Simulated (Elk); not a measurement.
# Energy loss in LiPd (Pm-3m) at finite momentum

```
Li Pd
1.0
     2.97700    0.00000    0.00000
     0.00000    2.97700    0.00000
     0.00000    0.00000    2.97700
Li Pd
1 1
Direct
  0.00000 0.00000 0.00000
  0.50000 0.50000 0.50000
```

The conventional cell has a = 2.977 Å, b = 2.977 Å, c = 2.977 Å, α = 90.00°, β = 90.00°, γ = 90.00°. Li (atom 1) has 8 Pd at 2.58 Å as nearest neighbours. Pd (atom 2) is surrounded by 8 Li at 2.58 Å.

Unless marked otherwise, the numbers come from LDA, all-electron APW+lo in Elk 11.2.3 with local patches, scalar-relativistic. k mesh 8×8×8, line width of 0.136 eV, RKmax 7.5. Cell and positions are as listed in the database, not relaxed.

Random-phase approximation with local fields up to 2.2 bohr⁻¹ and an energy cutoff (emaxrf) of 36 eV, q along [110], window to 25 eV, curves smoothed by a further Gaussian of 0.3 eV.

Where does the highest loss peak inside the window lie at each momentum transfer?

| q (Å⁻¹) | peak (eV) | height |
| --- | --- | --- |
| 0.373 | 21.89 | 1.09 |
| 0.746 | 22.14 | 0.99 |
| 1.119 | 22.25 | 0.92 |

The highest peak can change from one feature to another as q grows.

Tabulate −Im 1/ε(q, E).

```csv
E (eV),q = 0.37,q = 0.75,q = 1.12
0.8,0.014,0.012,0.015
1.4,0.026,0.025,0.027
2.0,0.032,0.038,0.041
2.6,0.046,0.048,0.053
3.2,0.075,0.056,0.065
3.8,0.109,0.073,0.084
4.4,0.150,0.100,0.105
5.0,0.183,0.137,0.149
5.6,0.247,0.201,0.159
6.2,0.366,0.311,0.181
6.8,0.479,0.415,0.305
7.4,0.681,0.414,0.362
8.0,0.852,0.433,0.316
8.6,0.692,0.532,0.304
9.2,0.546,0.531,0.281
9.8,0.417,0.445,0.244
10.4,0.401,0.383,0.276
11.0,0.418,0.373,0.296
11.6,0.399,0.371,0.332
12.2,0.430,0.386,0.338
12.8,0.472,0.443,0.347
13.4,0.504,0.476,0.387
14.0,0.588,0.541,0.450
14.6,0.560,0.538,0.499
15.2,0.478,0.528,0.533
15.8,0.477,0.509,0.535
16.4,0.508,0.536,0.528
17.0,0.614,0.649,0.640
17.6,0.739,0.730,0.712
18.2,0.777,0.726,0.663
18.8,0.813,0.729,0.655
19.4,0.856,0.756,0.655
20.0,0.872,0.802,0.635
20.6,0.971,0.906,0.752
21.2,1.007,0.966,0.748
21.8,1.093,0.968,0.858
22.4,1.002,0.973,0.917
23.0,0.914,0.900,0.836
23.6,0.758,0.751,0.756
24.2,0.861,0.750,0.697
24.8,0.866,0.741,0.606
```

Keep in mind: coarse k mesh; this read-out of Elk was held against a second program or published values on a few crystals only; spectra summed at the mesh points alone; local fields cut at few waves; the k mesh is coarse, so small wiggles aren't features, and a higher peak can lie above the window.

Run times: 3 timed runs behind this (inputs of 2 atoms) took 39 s of wall time each, on one thread of Arm Neoverse V2. Launch command: `OMP_NUM_THREADS=1 elk`. The hosts were shared, so the times are rough.
